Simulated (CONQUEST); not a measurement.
# ZrO2 under changes of volume

One of the cells (10.990 Å³/atom); the others are scaled copies at fixed shape and fractional positions:

```xyz
6
Lattice="3.5993 0.0000 0.0000 0.0000 3.5993 0.0000 0.0000 0.0000 5.0901" Properties=species:S:1:pos:R:3 pbc="T T T"
Zr    0.0000    0.0000    0.0000
Zr    1.7996    1.7996    2.5451
O     0.0000    1.7996    1.2725
O     1.7996    0.0000    3.8176
O     0.0000    1.7996    3.8176
O     1.7996    0.0000    1.2725
```

Measurements of this composition are mostly on another form, of space group No. 14.

| Item | Value |
| --- | --- |
| Program | CONQUEST 1.3 |
| Functional | PBE |
| Potentials or basis | PseudoDojo NC PBE, DZ, grid of 40 × 40 × 60 points |
| k mesh | 7 × 7 × 5 |
| Occupations | fermi-dirac, width 0.05 eV |
| Spin | no spin polarisation |

```tsv
volume (Å³/atom)	energy over the lowest point (meV/atom)	pressure (GPa)	gap on the mesh (eV)
10.331	?	?	?
10.551	31.32	16.4	3.20
10.770	12.93	10.5	3.14
10.990	2.97	4.5	3.08
11.210	0.00	-0.2	3.02
11.430	3.88	-5.2	2.96
11.650	14.34	-9.8	2.90
```

Problem. What does the run at 10.331 Å³/atom give?

Solution. Energy over the lowest point 58.86 meV/atom; pressure 23.9 GPa; gap on the mesh 3.26 eV.

Worked out: A Birch-Murnaghan fit of order 3 (a polynomial in V^(-2/3)) to the other rows has its minimum at 11.19 Å³/atom with B0 = V·E''(V) = 255 GPa and B' = 3.1. It gives 58.25 meV/atom at 10.331 Å³/atom, against the run's 58.86, and -dE/dV = 23.0 GPa, against 23.9. A straight line through the other rows of the gap, of slope -3.03 eV per unit of ln V, extrapolates to 3.27 eV, against the run's 3.26.

Energies are extrapolated to zero smearing.

Caveats: the atomic basis is small; an odd mesh through Γ misses points on the zone boundary, where band edges often lie; the basis of atomic orbitals isn't converged, which shifts pressures, moduli and gaps; the run breaks the cell's symmetry a little (some runs). Spin-orbit coupling on Zr is left out.

Time and hardware: 7 timed runs behind this (PBE equation of state) took 53 to 71 s of wall time each (median 61 s), on one thread of Intel Xeon 6975P-C (Granite Rapids). Launch command: `OMP_NUM_THREADS=1 Conquest`. The hosts were shared with other jobs.
